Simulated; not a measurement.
# Cu3Pt (P4/mmm): single point with PBE

Aim: the single point of Cu3Pt with PBE.

Program: an electronic-structure code. These are calculated values, not measurements. Logs are shortened: lines on timing, memory, paths and dates and some standing lists are left out, and cuts for length are marked.

## 1. The cell of the first run

Symmetry: P4/mmm, No. 123, tetragonal system. The conventional cell has a = 3.858 Å, b = 3.858 Å, c = 3.710 Å, α = 90.00°, β = 90.00°, γ = 90.00°. Around Pt (site symmetry 4/mmm) lie 12 Cu at 2.68 to 2.73 Å. Cu (site symmetry 4/mmm) is surrounded by 8 Cu at 2.68 Å and 4 Pt at 2.73 Å. Cu (site symmetry mmm) has 4 Pt at 2.68 Å and 8 Cu at 2.68 to 2.73 Å as nearest neighbours.

## 2. Single point, PBE (strained by +4 %)

Input file input.yaml:

```yaml
crystal:
  lattice:
    - [3.8584, 0.0, 0.0]
    - [0.0, 3.8584, 0.0]
    - [0.0, 0.0, 3.71]
  atoms:
    - { symbol: Pt, position: [0.0, 0.0, 0.0] }
    - { symbol: Cu, position: [0.5, 0.5, 0.0] }
    - { symbol: Cu, position: [0.5, 0.0, 0.5] }
    - { symbol: Cu, position: [0.0, 0.5, 0.5] }
hamiltonian:
  xc: pbe
  pseudopotentials: { kind: paw }
kpoints:
  mp_grid: { grid: [5, 5, 5] }
scf:
  occupations: { method: fermi_dirac, width: 0.05 }
output:
  forces: true
  stress: true
  eigenvalues: true
  write_density: true
  write_potential: true
  elf: true
  volumetric_format: npy
```

Potentials or basis: built-in PAW.

On the command line:

```
> dft run input.yaml --threads 2 --pin off --max-ram 5632MiB --backend cpu --events-out ev --progress --plain --runs-dir out
```

The log of the run:

```text
Warning: RAYON_NUM_THREADS=2 ignored (pool sized by the plan → 2); use --threads N
Engine: dft, x86_64-unknown-linux-gnu
Pseudopotentials: kind: paw
Pseudopotential: Pt, paw, valence charge 18, recommended cutoff 420 eV (normal), Pt.paw
Pseudopotential: Cu, paw, valence charge 19, recommended cutoff 420 eV (normal), Cu.paw
Functional definition: PBE
  parameter kappa = 0.804
  parameter beta = 0.06672455060314922
  exchange = pbe_x(kappa = kappa, mu = beta*pi^2/3)
  correlation = pbe_c(beta = beta)
Crystal: 4 atoms, lattice volume = 55.232 Å³
Basis set: ecut = 420 eV, 1077 PW (Γ), exchange–correlation on 54×54×50 points (8 copies of the dense FFT grid, shifted against one another)
Bands: 45, of which v1, the nominal top of the filled ones, is band 38 counted from 1 (37 counted from 0)
Symmetry: 16 space group operations
Space group: P4/mmm (ITA 123), of the structure as read, at distance tolerance 3.8e-5 Å
k-points: 18 of 125
Non-local potential: Pt, projectors of the file, l = 0: 3, l = 1: 2, l = 2: 2, l = 3: 1
Non-local potential: Cu, projectors of the file, l = 0: 3, l = 1: 2, l = 2: 3, l = 3: 1
PAW form: soft (Blöchl's): semilocal exchange-correlation on the pseudo side does not see the compensation charge
PAW one-centre angular grid: Pt, 590 points (default); XC on 64 Gauss nodes
PAW one-centre angular grid: Cu, 590 points (default); XC on 64 Gauss nodes
Initial density: superposition of atomic densities (neutral atoms: chi_scale 0, normalization atom), corrected by the library's trained network
Initial wavefunctions: pseudopotential atomic-orbital guess
Functional: x = pbe(κ = 0.804, μ = 0.2195149727645171), c = pbe(β = 0.06672455060314922)
SCF iter   1: F=—  HF=-32398.988306 eV  |F-HF|=—  |Δ(HF+E_count)|=         —  Δρ=4.70e-3  dr2=1.25e-2  ethr=1.77e-3  ⟨swp⟩=5.9  Hψ=2723  notcnv=0  defer=1
preconditioner: auto → Resta (q_TF=auto, 2.871 Å⁻¹)  ε∞=14.0  [insulator: Δε(μ)=0.177 eV  Ē_g=9.089 eV  σ=0.050 eV  W_gap=0.71  n_scr=26 (ndim 8)  ℏωp=32.8 eV  f_vac=0.000  D(μ)=0.90/eV (n_scr^D=6)  ε∞_Penn≈14.0]
SCF iter   2: F=—  HF=-32398.987791 eV  |F-HF|=—  |Δ(HF+E_count)|=   5.16e-4  Δρ=1.70e-3  dr2=2.08e-3  ethr=1.67e-5  ⟨swp⟩=2.1  Hψ=1380  notcnv=0  defer=7
SCF iter   3: F=—  HF=-32398.987580 eV  |F-HF|=—  |Δ(HF+E_count)|=   2.10e-4  Δρ=8.35e-4  dr2=4.07e-4  ethr=2.77e-6  ⟨swp⟩=2.2  Hψ=1114  notcnv=0  defer=7
SCF iter   4: F=—  HF=-32398.987538 eV  |F-HF|=—  |Δ(HF+E_count)|=   4.22e-5  Δρ=1.71e-4  dr2=1.49e-5  ethr=5.43e-7  ⟨swp⟩=1.3  Hψ=789  notcnv=0  defer=7
SCF iter   5: F=—  HF=-32398.987537 eV  |F-HF|=—  |Δ(HF+E_count)|=   5.19e-7  Δρ=4.32e-5  dr2=1.28e-6  ethr=1.99e-8  ⟨swp⟩=2.1  Hψ=1452  notcnv=0  defer=7
SCF iter   6: F=—  HF=-32398.987537 eV  |F-HF|=—  |Δ(HF+E_count)|=   3.01e-7  Δρ=3.57e-5  dr2=4.48e-7  ethr=1.70e-9  ⟨swp⟩=2.0  Hψ=1148  notcnv=0  defer=7
SCF iter   7: F=-32398.987537 eV  HF=-32398.987537 eV  |F-HF|=1.15e-8  |Δ(HF+E_count)|=   9.69e-8  Δρ=8.14e-6  dr2=2.60e-8  ethr=1.33e-10  ⟨swp⟩=9.3  Hψ=5516  notcnv=0
SCF 1 converged in 7 iterations: F = -32398.987537 eV  dr2 = 2.60e-8
SCF converged after 7 iterations
Free energy (F): -32398.987537 eV
Harris-Foulkes:  -32398.987537 eV  (|F-HF|=1.15e-8)
Internal energy: -32398.977808 eV  (E = F + TS)
E sigma→0 (E₀):  -32398.982672 eV
Entropy (-TS):   -0.009729 eV (-2.432 meV/atom)
Fermi energy:    16.433314 eV
--- Per-component energies (eV) ---
  E_band       = -1307.139061
  E_kinetic    = 1533.581823
  E_local      = -14364.244736  (includes V_loc(G=0)·N_el)
  E_nonlocal   = 1376.137161
  E_hartree    = 6224.174153
  E_xc         = -527.564071
  E_vxc        = -645.588730  (∫ρ·V_xc dr)
  E_paw        = -14448.725511  (= ΣΔE_a)
  E_vpaw       = -1655.381696  (= ΣTr[D̂ρ^β])
  E_aug_tail   = 0.001002  (compensation charges beyond the density's cutoff)
  E_ewald      = -12192.337629
  E_smearing   = -0.009729  (= −TS)
  E_closure    = -0.000000  (closes the sum)
  Σ components = -32398.987537   (vs F -32398.987537, Δ=0.00e0)
--- Forces (eV/Å), atoms counted from 1 ---
  atom   1  Pt     0.00000000     0.00000000     0.00000000
  atom   2  Cu     0.00000000     0.00000000     0.00000000
  atom   3  Cu     0.00000000     0.00000000     0.00000000
  atom   4  Cu     0.00000000     0.00000000     0.00000000
  max |Σ_I F_I| component: 2.05e-28 eV/Å
--- Stress (GPa, compression-positive) ---
       -9.370714       0.000000       0.000000
        0.000000      -9.370714       0.000000
        0.000000       0.000000      -8.197574
  P = ⅓ Tr σ = -8.9797 GPa (-89.797 kbar)
--- Band table (eV; the first three rows and the last of 18) ---
  k-point 0: bands = ["-95.6458", "-95.5928", "-95.5895", "-81.2874", "-53.0409", "-53.0217", "-53.0217", "-52.9780", "-52.9780", "-52.9652", "-52.9640", "-52.9526", "-52.9526", "-35.5174", "-35.5174", "-35.5059", "7.7690", "11.5063", "11.5272", "12.2767", "12.2988", "12.2988", "12.4494", "13.8837", "13.8837", "14.0719", "14.6460", "14.7886", "15.1262", "15.2098", "15.2551", "15.2551", "15.7040", "15.7525", "16.1174", "16.2950", "16.2950", "18.0500", "18.0500", "18.8075", "22.8509", "24.1887", "24.8697", "27.4266", "27.4266"]
  k-point 1: bands = ["-95.6457", "-95.5929", "-95.5895", "-81.2874", "-53.0392", "-53.0197", "-53.0197", "-52.9799", "-52.9799", "-52.9659", "-52.9653", "-52.9527", "-52.9527", "-35.5174", "-35.5174", "-35.5085", "8.2591", "11.7146", "11.7311", "12.4167", "12.4394", "12.4394", "12.5813", "13.9212", "13.9948", "13.9948", "14.6802", "14.6950", "14.7907", "14.7907", "15.0247", "15.2102", "15.4866", "15.5566", "15.5566", "15.5579", "16.0986", "16.8721", "19.4242", "19.4242", "23.2390", "23.8865", "27.1309", "27.1309", "27.2522"]
  k-point 2: bands = ["-95.6456", "-95.5930", "-95.5896", "-81.2874", "-53.0362", "-53.0160", "-53.0160", "-52.9834", "-52.9834", "-52.9692", "-52.9655", "-52.9528", "-52.9528", "-35.5173", "-35.5173", "-35.5129", "9.5869", "11.3798", "12.1829", "12.7439", "12.8399", "12.8399", "13.0423", "13.5739", "13.8520", "13.8520", "14.3223", "14.3223", "14.4391", "14.5660", "14.7067", "14.8379", "14.8737", "14.8737", "15.2108", "15.3141", "15.3204", "16.0708", "21.7438", "21.7438", "23.3679", "23.8257", "24.6025", "24.6025", "25.2470"]
  k-point 17: bands = ["-95.6456", "-95.5914", "-95.5911", "-81.2873", "-53.0450", "-53.0202", "-53.0202", "-52.9823", "-52.9708", "-52.9666", "-52.9630", "-52.9626", "-52.9456", "-35.5203", "-35.5202", "-35.5116", "11.2862", "11.5476", "11.5713", "12.0784", "13.5276", "13.7105", "13.7975", "13.8857", "13.9486", "14.0401", "14.0668", "14.1280", "14.5293", "14.5538", "14.5828", "14.8694", "15.1389", "15.3485", "15.4169", "15.6333", "15.6380", "17.0953", "17.1613", "17.2014", "20.4407", "21.5218", "21.6991", "22.9770", "32.5295"]
```

It took 1.9 s on 2 threads of Intel Xeon at 2.70GHz, shared host; peak memory 0.39 GiB.

Results:

* Free energy: -32398.9875 eV
* Pressure: -9.0 GPa
* Band gap on the k mesh: none (metal or under the smearing width)

The run has no spin-orbit coupling, so splittings on Pt are missing.
